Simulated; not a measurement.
Calculated with an electronic-structure code: SbRh, vacancy hop by nudged elastic band

Input:

```yaml
crystal:
  lattice:
    - [6.31785215, 0.0, 0.0]
    - [0.0, 5.93776346, 0.0]
    - [0.0, 0.0, 7.73345806]
  atoms:
    - { symbol: Rh, position: [0.19136019, 0.00743171, 0.12390596] }
    - { symbol: Rh, position: [0.80663042, 0.99035954, 0.37316715] }
    - { symbol: Rh, position: [0.69375523, 0.49329051, 0.37347845] }
    - { symbol: Rh, position: [0.30955287, 0.50560639, 0.12362116] }
    - { symbol: Sb, position: [0.58881319, 0.19347144, 0.12570553] }
    - { symbol: Sb, position: [0.40417854, 0.81136797, 0.37250228] }
    - { symbol: Sb, position: [0.09043161, 0.30788105, 0.37761612] }
    - { symbol: Sb, position: [0.90798627, 0.6988476, 0.12492697] }
    - { symbol: Rh, position: [0.80975923, 0.98457698, 0.86856244] }
    - { symbol: Rh, position: [0.69174601, 0.48834626, 0.87815645] }
    - { symbol: Rh, position: [0.30739644, 0.51270802, 0.62319933] }
    - { symbol: Sb, position: [0.58983962, 0.19961647, 0.62942978] }
    - { symbol: Sb, position: [0.40663669, 0.80427853, 0.8704353] }
    - { symbol: Sb, position: [0.09339587, 0.30824266, 0.87606597] }
    - { symbol: Sb, position: [0.90808461, 0.69543363, 0.62532594] }
kpoints:
  mp_grid: { grid: [2, 3, 2] }
magnetization:
  spin_polarized: false
scf:
  occupations: { method: fermi_dirac, width: 0.1 }
hamiltonian:
  pseudopotentials: { kind: paw }
  xc: pbe
basis:
  ecutwfc: 420
neb:
  images: 3
  relax_end_points: true
  climbing: true
  f_tol: 0.1
  max_iterations: 40
  order_check: false
  final_atoms:
    - { symbol: Rh, position: [0.19136019, 0.00743171, 0.12390596] }
    - { symbol: Rh, position: [0.80663042, 0.99035954, 0.37316715] }
    - { symbol: Rh, position: [0.69375523, 0.49329051, 0.37347845] }
    - { symbol: Rh, position: [0.30955287, 0.50560639, 0.12362116] }
    - { symbol: Sb, position: [0.58881319, 0.19347144, 0.12570553] }
    - { symbol: Sb, position: [0.40417854, 0.81136797, 0.37250228] }
    - { symbol: Sb, position: [0.09043161, 0.30788105, 0.37761612] }
    - { symbol: Sb, position: [0.90798627, 0.6988476, 0.12492697] }
    - { symbol: Rh, position: [0.80975923, 0.98457698, 0.86856244] }
    - { symbol: Rh, position: [0.69174601, 0.48834626, 0.87815645] }
    - { symbol: Rh, position: [0.19092876, 1.01176199, 0.62294069] }
    - { symbol: Sb, position: [0.58983962, 0.19961647, 0.62942978] }
    - { symbol: Sb, position: [0.40663669, 0.80427853, 0.8704353] }
    - { symbol: Sb, position: [0.09339587, 0.30824266, 0.87606597] }
    - { symbol: Sb, position: [0.90808461, 0.69543363, 0.62532594] }
```

Run with:

```bash
dft run input.yaml --threads 4 --pin off --max-ram 8192MiB --backend cpu --events-out ev --progress --plain --runs-dir out
```

Origin of the cell: a database entry, scaled a little.

The cell is 1×1×2 cells of SbRh with one Rh taken out; atom 11 (Rh) hops into the empty site, 3.05 Å away before the end points are relaxed. All atoms were shaken by about 0.02 Å first.

Output (shortened):

```
SCF iter   1: F=—  HF=-96701.974971 eV  Δρ=5.87e-3  dr2=6.50e-2  defer=23
SCF iter   2: F=—  HF=-96701.973241 eV  Δρ=2.82e-3  dr2=1.80e-2  defer=29
SCF iter   3: F=—  HF=-96701.972879 eV  Δρ=4.96e-4  dr2=1.29e-3  defer=29
[… 2 lines left out …]
SCF iter   6: F=—  HF=-96701.972843 eV  Δρ=1.98e-5  dr2=1.55e-6  defer=29
SCF iter   7: F=—  HF=-96701.972843 eV  Δρ=9.28e-6  dr2=3.40e-7  defer=29
SCF iter   8: F=-96701.972843 eV  HF=-96701.972843 eV  Δρ=3.44e-6  dr2=5.00e-8
NEB iter   1: max|band force component| = 1.083e1 eV/Å  barrier→ = 7.3578 eV  barrier← = 7.3579 eV  Δτ_max = 0.2000 Å  (54 SCF iters)
NEB iter   2: max|band force component| = 3.481e0 eV/Å  barrier→ = 3.9993 eV  barrier← = 3.9994 eV  Δτ_max = 0.1540 Å  (27 SCF iters)
NEB iter   3: max|band force component| = 1.295e0 eV/Å  barrier→ = 3.3445 eV  barrier← = 3.3446 eV  Δτ_max = 0.1066 Å  (26 SCF iters)
NEB iter   4: max|band force component| = 3.282e-1 eV/Å  barrier→ = 3.1692 eV  barrier← = 3.1693 eV  CI = image 2  Δτ_max = 0.0404 Å  (24 SCF iters)
NEB iter   5: max|band force component| = 2.530e-1 eV/Å  barrier→ = 3.1458 eV  barrier← = 3.1459 eV  CI = image 2  Δτ_max = 0.1182 Å  (21 SCF iters)
NEB iter   6: max|band force component| = 2.290e-1 eV/Å  barrier→ = 3.0946 eV  barrier← = 3.0947 eV  CI = image 2  Δτ_max = 0.1969 Å  (24 SCF iters)
NEB iter   7: max|band force component| = 3.500e-1 eV/Å  barrier→ = 2.9511 eV  barrier← = 2.9512 eV  CI = image 2  Δτ_max = 0.0995 Å  (26 SCF iters)
NEB iter   8: max|band force component| = 3.820e-1 eV/Å  barrier→ = 2.8941 eV  barrier← = 2.8942 eV  CI = image 2  Δτ_max = 0.0845 Å  (24 SCF iters)
NEB iter   9: max|band force component| = 3.239e-1 eV/Å  barrier→ = 2.8499 eV  barrier← = 2.8499 eV  CI = image 2  Δτ_max = 0.0539 Å  (24 SCF iters)
NEB iter  10: max|band force component| = 1.660e-1 eV/Å  barrier→ = 2.8272 eV  barrier← = 2.8273 eV  CI = image 2  Δτ_max = 0.0410 Å  (22 SCF iters)
NEB iter  11: max|band force component| = 7.693e-2 eV/Å  barrier→ = 2.8239 eV  barrier← = 2.8240 eV  CI = image 2  Δτ_max = 0.0161 Å  (21 SCF iters)
NEB iter  12: max|band force component| = 8.531e-2 eV/Å  barrier→ = 2.8206 eV  barrier← = 2.8207 eV  CI = image 2  Δτ_max = 0.0000 Å  (7 SCF iters)
--- NEB band (5 images, 12 band iterations, 300 SCF iterations, 77 more in tests of the images' electronic states and relaxations of end points) ---
  forward barrier  = 2.820635 eV
  backward barrier = 2.820725 eV
  lagrangian_above_aufbau_ev (what the smearing adds, to first order; not taken off the barriers): saddle image -0.141713 eV, end points -0.144724 and -0.144740 eV
  climbing image's point = of an order that was not read
  energies are F+E_penalty+E_count in eV, relative to image 0
  image     s (Å)  Δ vs image 0  max|band force component| (eV/Å)
      0    0.0000      0.000000                                 —
      1    1.0777      1.603772                          8.531e-2
  *   2    2.1462      2.820635                          4.610e-2
      3    3.1398      1.447923                          5.983e-2
      4    4.1285     -0.000090                                 —
```

The converged band:

| image | path over all atoms (Å) | ΔF (eV) | Rh x | y | z (Å) |
| --- | --- | --- | --- | --- | --- |
| 0 | 0.00 | 0.000 | 1.94 | 2.99 | 4.83 |
| 1 | 1.08 | 1.604 | 1.50 | 3.53 | 4.83 |
| 2 | 2.15 | 2.821 | 1.03 | 4.32 | 4.83 |
| 3 | 3.14 | 1.448 | 1.10 | 5.24 | 4.83 |
| 4 | 4.13 | 0.000 | 1.22 | 5.96 | 4.83 |

Relaxed start, forces in eV/Å:

```xyz
15
Lattice="6.318 0.000 0.000 0.000 5.938 0.000 0.000 0.000 7.733" Properties=species:S:1:pos:R:3:forces:R:3 pbc="T T T" image=0
Rh    1.228    0.054    0.962    0.005    0.011   -0.003
Rh    5.087    5.893    2.838    0.015    0.004   -0.003
Rh    4.390    2.933    2.966    0.000   -0.002    0.005
Rh    1.894    3.024    0.961    0.003   -0.014    0.006
Sb    3.723    1.209    0.963   -0.001   -0.002   -0.002
Sb    2.538    4.791    2.952   -0.007    0.007   -0.010
Sb    0.585    1.779    2.940   -0.003   -0.010   -0.009
Sb    5.719    4.072    0.962   -0.009    0.005   -0.001
Rh    5.086    5.893    6.820    0.016    0.000    0.000
Rh    4.390    2.933    6.692   -0.002   -0.004   -0.005
Rh    1.936    2.995    4.829   -0.012   -0.006   -0.004
Sb    3.704    1.078    4.829    0.006   -0.004    0.000
Sb    2.539    4.792    6.705   -0.012    0.008    0.014
Sb    0.584    1.778    6.717    0.002   -0.005    0.009
Sb    5.875    4.286    4.829    0.001    0.010    0.002
```

Highest image (2), forces in eV/Å:

```xyz
15
Lattice="6.318 0.000 0.000 0.000 5.938 0.000 0.000 0.000 7.733" Properties=species:S:1:pos:R:3:forces:R:3 pbc="T T T" image=2
Rh    1.340    0.172    0.962   -0.012    0.020    0.000
Rh    5.275    5.931    3.019   -0.019   -0.014   -0.011
Rh    4.481    2.853    2.607   -0.010    0.011    0.017
Rh    2.029    2.978    0.962   -0.002   -0.024    0.000
Sb    3.864    0.965    0.962   -0.004   -0.017    0.000
Sb    2.605    4.743    2.863    0.026    0.001    0.006
Sb    0.733    1.967    3.110    0.005    0.004    0.017
Sb    5.951    4.216    0.962    0.000    0.012    0.000
Rh    5.275    5.931    6.639   -0.019   -0.014    0.011
Rh    4.481    2.853    7.050   -0.010    0.011   -0.017
Rh    1.034    4.324    4.829   -0.024    0.001    0.000
Sb    3.584    1.285    4.829   -0.008    0.001    0.000
Sb    2.605    4.743    6.794    0.026    0.001   -0.006
Sb    0.733    1.967    6.547    0.005    0.004   -0.017
Sb    4.920    4.065    4.829    0.046    0.005    0.000
```

Relaxed end, forces in eV/Å:

```xyz
15
Lattice="6.318 0.000 0.000 0.000 5.938 0.000 0.000 0.000 7.733" Properties=species:S:1:pos:R:3:forces:R:3 pbc="T T T" image=4
Rh    1.258    0.054    0.962    0.002   -0.009   -0.001
Rh    5.080    5.901    2.967   -0.002    0.000    0.000
Rh    4.382    2.923    2.837   -0.006    0.001   -0.003
Rh    1.923    3.023    0.962    0.005    0.007    0.000
Sb    3.752    1.103    0.962   -0.002   -0.002    0.000
Sb    2.567    4.747    2.940    0.000    0.001   -0.005
Sb    0.614    1.822    2.951    0.004    0.002   -0.002
Sb    5.747    4.178    0.962   -0.001    0.000    0.000
Rh    5.080    5.902    6.690   -0.003   -0.001   -0.001
Rh    4.382    2.923    6.820   -0.007    0.002    0.003
Rh    1.216    5.963    4.829    0.012   -0.002    0.001
Sb    3.594    1.319    4.829   -0.002   -0.002    0.000
Sb    2.567    4.747    6.717    0.001    0.001    0.006
Sb    0.614    1.822    6.706    0.004    0.001    0.002
Sb    5.766    4.045    4.829   -0.003    0.000    0.000
```

Barrier of this path: 2.82 eV forwards, 2.82 eV backwards, after 12 band iterations.

Caveats: no moments, though an odd count or open d shells may carry them; no spin-orbit coupling, though heavy elements are present; the k mesh is coarse if the cell is a metal; a small cell with a neutral vacancy and no spin, whose shape can make like sites unlike; the cell is held at a rescaled volume, and strain moves barriers; the hop was drawn among near neighbours and need not be the easiest path; few images and a loose tolerance, and neither the top nor the ends were tested for their order.

Time: 4.9 min on 4 threads of Intel(R) Xeon(R) Platinum 8488C (Sapphire Rapids), with other jobs on the host, peak memory 1.8 GiB, from the program's own first density.
